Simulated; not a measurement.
Crystal: LaTe.

```xyz
2
Lattice="3.9361 0.0000 0.0000 0.0000 3.9361 0.0000 0.0000 0.0000 3.9361" Properties=species:S:1:pos:R:3 pbc="T T T"
La    0.0000    0.0000    0.0000
Te    1.9680    1.9680    1.9680
```

The cell comes from a database or a generator and needn't be the stable form of this composition.

| Item | Value |
| --- | --- |
| Program | unnamed code |
| Task | single point |
| Functional | PBE |
| Potentials or basis | built-in PAW |
| Cutoff | 420 eV (not typed: the program's choice for these potentials) |
| k mesh | 7 × 7 × 7 |
| Occupations | fermi-dirac, width 0.05 eV |
| Spin | no spin polarisation |

On this cell: pressure 0.2 GPa; largest force zero by symmetry; band gap on the k mesh none (metal or under the smearing width).

The same run follows on a disturbed copy (atoms moved at random, drawn with an rms of 0.05 Å):

```
La Te
1.0
     3.93609    0.00000    0.00000
     0.00000    3.93609    0.00000
     0.00000    0.00000    3.93609
La Te
1 1
Direct
  0.99946 0.01076 0.99369
  0.50220 0.49440 0.49981
```

Problem. What does the disturbed cell give?

Solution. The energy (extrapolated to zero smearing) moves by +3.3 meV/atom; pressure 0.3 GPa; largest force 0.189 eV/Å; band gap on the k mesh none (metal or under the smearing width).

Forces on the atoms (eV/Å):
```
La   0.030 -0.174  0.066
Te  -0.030  0.174 -0.066
```

Stress tensor (GPa, compression positive):
```
 0.26 -0.03  0.01
-0.03  0.24 -0.06
 0.01 -0.06  0.26
```

Run times: of two timed runs behind this (PBE single point; inputs of 2 atoms), the shorter took 1.8 s of wall time and the longer 16 s, on 2 threads of Intel Xeon at 2.7 GHz. Launch command: `dft run input.yaml --threads 2 --pin off --max-ram 5120MiB --backend cpu --events-out ev --progress --plain --runs-dir out`. The hosts were shared with other jobs. The program was a development build.
